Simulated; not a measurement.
Runs of the program on Zn. It takes space group P6_3/mmc (No. 194, hexagonal). Conventional cell: a = 2.670 Å, b = 2.670 Å, c = 4.966 Å, α = 90.00°, β = 90.00°, γ = 120.00°. Zn (site symmetry -6m2) has 12 Zn at 2.67 to 2.92 Å as nearest neighbours.

```tsv
task	level	cell	cutoff (eV)	points for each segment of the path	gap on the mesh (eV)	pressure (GPa)	relaxed volume (Å³/atom)
single point	r2SCAN50	as given	500	-	none	-1.7	-
relaxation of cell and atoms	B3LYP	relaxed	420	-	none	0.0	16.31
single point	HF	as given	420	-	none	12.3	-
band structure	HSE06	as given	420	4	none	(a)	-
single point	PBE0	as given	420	-	none	(c)	-
single point	PBEsol0	as given	420	-	none	-4.3	-
single point	B3LYP	as given	420	-	none	3.3	-
relaxation of cell and atoms	HF	relaxed	420	-	none	0.0	18.30
relaxation of cell and atoms	HSEsol	relaxed	420	-	none	0.0	14.69
band structure	HSE03	as given	420	4	none	0.0	-
single point	r2SCAN0	as given	500	-	none	(b)	-
relaxation of cell and atoms	HSE03	relaxed	420	-	none	0.0	15.42
```

Alike in all rows: potentials or basis built-in PAW; no spin polarisation; k mesh 6 × 6 × 3; smearing fermi-dirac 0.05 eV; the mesh is coarse, so values aren't converged.

Q: Estimate the missing entries.

A: (a) -0.4; (b) -3.2; (c) -0.8.

Caveats: all runs use coarse meshes; the PAW data sets come from PBE, with cores solved anew for the run's functional, which leaves a small shift of forces and pressure; the thresholds are loose for stress (some runs); the plane-wave basis is chosen anew once the cell has moved, so the energies of steps on either side of that aren't comparable (some runs); the volume moved by over 15 % (some runs); the volume moved by +19 % from the deposited cell, more than functionals usually miss (some runs).

A gap of «none» marks a metal or a gap under the smearing width.

Time and hardware: 12 timed runs behind this (inputs of 2 atoms) needed 9.6 to 89 s of wall time each (median 26 s), on 2 threads of AMD EPYC 7R13 (Zen 3) or Arm Neoverse V1, plus one NVIDIA H100 GPU for 9 of the runs. Of these: PBEsol0 single point, 9.6 s on 2 threads; r2SCAN0 single point, 17 s on one NVIDIA H100 GPU, with 2 threads; B3LYP cell relaxation, 36 s on one NVIDIA H100 GPU, with 2 threads; HSE03 band structure, 89 s on 2 threads. The times give a sense of scale, and aren't a controlled comparison. The hosts were shared, so the times are rough. The program was a development build.
